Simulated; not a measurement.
**MgSiN2: the band gap up the ladder of functionals**

An exercise on one series of results from a longer session: the logs are not shown, and one member is left open.

Program: an electronic-structure code. PAW datasets, plane waves. No spin polarisation and no zero-point or thermal motion.

## The cell

The cell was relaxed beforehand with r2SCAN.

It is orthorhombic, Pna2_1 (No. 33); conventional cell a = 5.272 Å, b = 6.453 Å, c = 4.985 Å, 10.60 Å³ an atom. Near Mg stand 4 N at 2.07–2.12 Å; near Si stand 4 N at 1.73–1.76 Å; near N stand 2 Si at 1.76 Å and 2 Mg at 2.10–2.12 Å; near N stand 2 Si at 1.73–1.74 Å and 2 Mg at 2.07 Å.

Coordinates:

```
Mg Si N
1.0
     5.27159    0.00000    0.00000
     0.00000    6.45304    0.00000
     0.00000    0.00000    4.98500
Mg Si N
4 4 8
Direct
  0.58461 0.87721 0.98793
  0.91539 0.37721 0.48793
  0.41539 0.12279 0.48793
  0.08461 0.62279 0.98793
  0.07010 0.12545 0.00020
  0.92990 0.87455 0.50020
  0.42990 0.62545 0.50020
  0.57010 0.37455 0.00020
  0.60939 0.84432 0.41066
  0.39061 0.15568 0.91066
  0.89061 0.34432 0.91066
  0.10939 0.65568 0.41066
  0.54840 0.40468 0.34723
  0.04840 0.09532 0.34723
  0.95160 0.90468 0.84723
  0.45160 0.59532 0.84723
```

Set-up of the first run:

input.yaml

```yaml
crystal:
  lattice:
    - [5.2715924267, 0.0, 0.0]
    - [0.0, 6.4530361017, 0.0]
    - [0.0, 0.0, 4.9849991802]
  atoms:
    - { symbol: Mg, position: [0.5846119351, 0.8772052772, 0.9879273972] }
    - { symbol: Mg, position: [0.9153880649, 0.3772052772, 0.4879273972] }
    - { symbol: Mg, position: [0.4153880649, 0.1227947228, 0.4879273972] }
    - { symbol: Mg, position: [0.0846119351, 0.6227947228, 0.9879273972] }
    - { symbol: Si, position: [0.0701006173, 0.1254516275, 0.0001960454] }
    - { symbol: Si, position: [0.9298993827, 0.8745483725, 0.5001960454] }
    - { symbol: Si, position: [0.4298993827, 0.6254516275, 0.5001960454] }
    - { symbol: Si, position: [0.5701006173, 0.3745483725, 0.0001960454] }
    - { symbol: "N", position: [0.6093877222, 0.8443212432, 0.41066218] }
    - { symbol: "N", position: [0.3906122778, 0.1556787568, 0.91066218] }
    - { symbol: "N", position: [0.8906122778, 0.3443212432, 0.91066218] }
    - { symbol: "N", position: [0.1093877222, 0.6556787568, 0.41066218] }
    - { symbol: "N", position: [0.5483991326, 0.4046812234, 0.3472343774] }
    - { symbol: "N", position: [0.0483991326, 0.0953187766, 0.3472343774] }
    - { symbol: "N", position: [0.9516008674, 0.9046812234, 0.8472343774] }
    - { symbol: "N", position: [0.4516008674, 0.5953187766, 0.8472343774] }
kpoints:
  mp_grid: { grid: [6, 4, 6] }
  band_path:
    path:
      - [[0.0, 0.0, 0.0], [0.5, 4.883408183014e-19, 8.71540862963e-19], [0.5, 0.5, 8.71540862963e-19], [1.959040514193e-35, 0.5, -2.117160303617e-34], [0.0, 0.0, 0.0], [4.032688279592e-35, 1.748923509668e-50, 0.5], [0.5, 4.883408183014e-19, 0.5], [0.5, 0.5, 0.5], [4.032688279592e-35, 0.5, 0.5], [4.032688279592e-35, 1.748923509668e-50, 0.5]]
      - [[0.5, 4.883408183014e-19, 8.71540862963e-19], [0.5, 4.883408183014e-19, 0.5]]
      - [[1.959040514193e-35, 0.5, -2.117160303617e-34], [4.032688279592e-35, 0.5, 0.5]]
      - [[0.5, 0.5, 8.71540862963e-19], [0.5, 0.5, 0.5]]
    npoints: 10
hamiltonian:
  xc: pbe
scf:
  occupations: { method: fermi_dirac, width: 0.02 }
  n_extra_bands: 8
output:
  forces: true
  stress: true
  eigenvalues: true
```

Steps of the session up to this table: PBE bands along the symmetry lines; r2SCAN; HSE06 at the same geometry; PBE0 at the same geometry.

One of the session's tables, all rows but one given; the rest of the session is left out.

```
 level  gap (eV)
   PBE      4.16
r2SCAN      4.76
 HSE06         ?
  PBE0      6.27
```

Estimate the missing values for HSE06.

**Answer.** gap (eV): 5.53. In the column «gap (eV)» it lies between r2SCAN (4.76) and PBE0 (6.27).

Meshes: PBE 6×4×6, r2SCAN 6×4×6, HSE06 4×2×4, PBE0 4×2×4

What this shows: PBE gives the least gap, 4.16 eV, and PBE0 the largest, 6.27 eV. Against HSE06, PBE is short by 1.37 eV, at 75 % of it, and r2SCAN 86 %. PBE0 lies 0.73 eV above HSE06, which differs from it by screening the long-range exchange.

Caveats from the session: Warnings in the runs' records: stress scf threshold loose, stress exchange threshold loose.

Wall time of the runs with 16 atoms in the input: PBE band structure, 9.6 s; r2SCAN single point, 16 s; PBE0 single point, 1.9 min; HSE06 single point, 2.2 min. They ran on one NVIDIA H100 GPU, with 2 threads of AMD EPYC 7R13 (Zen 3). This isn't a like-for-like benchmark. The hosts were shared, and the program was a development build.
